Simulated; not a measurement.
Set up this calculation, as the native input.

| Item | Value |
| --- | --- |
| Task | band structure |
| Functional | PBE |
| Potentials or basis | all-electron LAPW, scalar-relativistic |
| Cutoff | 412 eV (chosen from the basis error) |
| Basis error allowed | 0.002 eV/atom |
| k mesh | 6 × 6 × 10 |
| Occupations | fermi-dirac, width 0.05 eV |
| Spin | no spin polarisation |

The system is SiO2.

```
Si O
1.0
     4.23317    0.00000    0.00000
     0.00000    4.23317    0.00000
     0.00000    0.00000    2.69349
Si O
2 4
Direct
  0.00000 0.00000 0.00000
  0.50000 0.50000 0.50000
  0.80684 0.19316 0.50000
  0.30684 0.30684 0.00000
  0.19316 0.80684 0.50000
  0.69316 0.69316 0.00000
```

The cell comes from a database or a generator and needn't be the stable form of this composition.

One way to write it, as run:

input.yaml

```yaml
crystal:
  lattice:
    - [4.233169, 0.0, 0.0]
    - [0.0, 4.233169, 0.0]
    - [0.0, 0.0, 2.693495]
  atoms:
    - { symbol: Si, position: [0.0, 0.0, 0.0] }
    - { symbol: Si, position: [0.5, 0.5, 0.5] }
    - { symbol: O, position: [0.806839, 0.193161, 0.5] }
    - { symbol: O, position: [0.306839, 0.306839, 0.0] }
    - { symbol: O, position: [0.193161, 0.806839, 0.5] }
    - { symbol: O, position: [0.693161, 0.693161, 0.0] }
kpoints:
  mp_grid: { grid: [6, 6, 10] }
  band_path:
    path:
      - [0.0, 0.0, 0.0]
      - [0.0, 0.5, 0.0]
      - [0.5, 0.5, 0.0]
      - [0.0, 0.0, 0.0]
      - [0.0, 0.0, 0.5]
      - [0.0, 0.5, 0.5]
      - [0.5, 0.5, 0.5]
      - [0.0, 0.0, 0.5]
    npoints: 8
scf:
  occupations: { method: fermi_dirac, width: 0.05 }
hamiltonian:
  xc: pbe
  pseudopotentials: { kind: all_electron, lapw: { basis_error: 0.002 } }
output:
  forces: true
  stress: true
  eigenvalues: true
```

Potentials or basis: all-electron LAPW, scalar-relativistic.

Command:

```console
$ dft run input.yaml --threads 4 --pin off --max-ram 12288MiB --backend cpu --events-out ev --progress --plain --runs-dir out
```

It gave:

```
Pressure                : -0.1 GPa
Largest force           : 0.013 eV/Å
Band gap on the k mesh  : 5.04 eV, direct
Band gap along the path : 5.04 eV, direct
```

It took 14 s on 4 threads of AMD EPYC 7R43 64-Core Processor (Zen 3), with other jobs on the host, peak memory 0.62 GiB.
